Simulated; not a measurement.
**A sublattice moved along a line in CdH$_{2}$O$_{2}$**

Computed with DFT PBE+D3(BJ), scalar-relativistic, plane waves, PAW. Settings: plane waves to 420 eV, k-mesh 9×9×6 (Γ-centred), Gaussian smearing 0.05 eV. No spin polarisation. Energies are free energies at this smearing, counted from the undisturbed cell; pressure is positive in compression.

The starting cell (as given, not relaxed at this level; it stands at 1.3 GPa, and it needn't be the usual structure):

```
Cd H O
1.0
     3.51553    0.00000    0.00000
    -1.75776    3.04453    0.00000
     0.00000    0.00000    4.64298
Cd H O
1 2 2
Direct
  0.00000 0.00000 0.00000
  0.66667 0.33333 0.55096
  0.33333 0.66667 0.44904
  0.66667 0.33333 0.75937
  0.33333 0.66667 0.24063
```

Every Cd atom is moved by x along the Cartesian unit vector (0.000, -0.876, -0.482); the cell and all other atoms stay fixed.

```tsv
x (Å)	ΔE (meV/cell)
-0.5000	1344.9
-0.2500	229.0
0.0000	0.0
0.3750	609.8
```

(1) Predict the gap on the mesh (eV) at each point.

Answers

(1)
```
  x (Å) gap on the mesh (eV)
-0.5000                  1.68
-0.2500                  1.74
 0.0000                  1.77
 0.3750                  1.71
```

Cost: 4 of the runs behind this (PBE+D3(BJ) single point; inputs of 5 atoms) took 2.8 to 12 s of wall time each, on one thread (processor not recorded). The program was a development build.
